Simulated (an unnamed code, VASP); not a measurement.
## CdS (Hawleyite) in VASP and in the unnamed code

File INCAR:

```
SYSTEM = CdS
PREC = Accurate ; ENCUT = 600
EDIFF = 1E-6 ; ISMEAR = -1
SIGMA = 0.05 ; LREAL = .FALSE.
LASPH = .TRUE. ; NELM = 80
ALGO = Normal ; ISIF = 3
LWAVE = .FALSE. ; LCHARG = .FALSE.
GGA = RE ; IVDW = 12
IBRION = 2 ; NSW = 80
EDIFFG = -0.005
```

KPOINTS

```
Automatic mesh
0
G
  8 8 8
  0 0 0
```

File POSCAR:

```
CdS
1.0
    0.0000000000      2.9165000000      2.9165000000
    2.9165000000      0.0000000000      2.9165000000
    2.9165000000      2.9165000000      0.0000000000
Cd S
1 1
Direct
    0.0000000000      0.0000000000      0.0000000000
    0.7500000000      0.7500000000      0.7500000000
```

File input.yaml:

```yaml
crystal:
  lattice:
    - [0.0, 2.9165, 2.9165]
    - [2.9165, 0.0, 2.9165]
    - [2.9165, 2.9165, 0.0]
  atoms:
    - { symbol: Cd, position: [0.0, 0.0, 0.0] }
    - { symbol: S, position: [0.75, 0.75, 0.75] }
kpoints:
  mp_grid: { grid: [8, 8, 8] }
scf:
  occupations: { method: fermi_dirac, width: 0.05 }
hamiltonian:
  xc: revpbe
  dispersion: d3bj
  pseudopotentials: { kind: all_electron, lapw: { basis_error: 0.001 } }
output:
  forces: true
  stress: true
relax:
  f_tol: 0.005
  max_steps: 60
  cell: {}
```

Alike in both runs: task relaxation of cell and atoms; functional revPBE; dispersion D3(BJ); k mesh 8 × 8 × 8; occupations fermi-dirac, width 0.05 eV; no spin polarisation.

|  | VASP | unnamed code |
| --- | --- | --- |
| version | VASP 6.6.1 | unnamed code |
| potentials or method | VASP PAW PBE potentials, release 64 (Cd, S) | all-electron LAPW, scalar-relativistic |
| plane-wave cutoff (eV) | 600 | see its input |

```tsv
	VASP	unnamed code	unnamed code less VASP
relaxed volume (Å³/atom)	24.96	24.85	-0.115
relaxed cell length with the largest relative difference (Å)	4.133	4.127	-0.0063
```

The unnamed code ran all-electron here, so the differences hold the error of VASP's frozen core and of both bases.

Caveats: the PAW data sets were made with another functional, which shifts forces and pressure a little (VASP). Zero-point motion and thermal expansion aren't in these numbers.

Time and hardware:

|  | VASP | unnamed code |
| --- | --- | --- |
| wall time | not given | 22 s |
| run on | 1 core | 1 thread |
| processor | Intel Xeon 6975P-C (Granite Rapids) | Intel Xeon Platinum 8375C (Ice Lake) |
| launch command | `mpirun -np 1 vasp_std > vasp.out` | `dft run input.yaml --threads 1 --pin off --max-ram 3072MiB --backend cpu --events-out ev --progress --plain --runs-dir out` |

Each run was timed once on a shared host, so it is rough. The unnamed code's time covers its whole relaxation, of 3 steps. The unnamed code was a development build. These times show the scale of the cost.
